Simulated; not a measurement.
Input and command of a plane-wave DFT calculation:

```yaml
crystal:
  lattice:
    - [3.1006493194, 0.0, 0.0]
    - [-1.5503246597, 2.497898678, 0.0]
    - [0.0, 0.0, 9.33675446]
  atoms:
    - { symbol: Al, position: [0.0, 0.0, 0.14999233] }
    - { symbol: Al, position: [0.0, 0.0, 0.85000767] }
    - { symbol: O, position: [0.3333333333, 0.6666666667, 0.22231692] }
    - { symbol: O, position: [0.6666666667, 0.3333333333, 0.0] }
    - { symbol: O, position: [0.3333333333, 0.6666666667, 0.77768308] }
basis:
  ecutwfc: 500
kpoints:
  mp_grid: { grid: [12, 12, 4] }
hamiltonian:
  xc: r2scan
scf:
  occupations: { method: gaussian, width: 0.05 }
output:
  forces: true
  stress: true
  eigenvalues: true
```

```bash
dft run input.yaml --threads 1 --pin off --max-ram 2560MiB --backend cpu --events-out ev --progress --plain --runs-dir out
```

Processor: Intel(R) Xeon(R) 6975P-C (Granite Rapids), 1 thread, on a host shared with other jobs.

How long does it run, and how much memory does it take?

About 16 s on 1 thread of Intel(R) Xeon(R) 6975P-C (Granite Rapids), with other jobs on the host, peak memory 0.67 GiB. It solves 17 bands at 129 k points (the mesh reduced by symmetry) with about 1851 plane waves, in 8 SCF iterations.
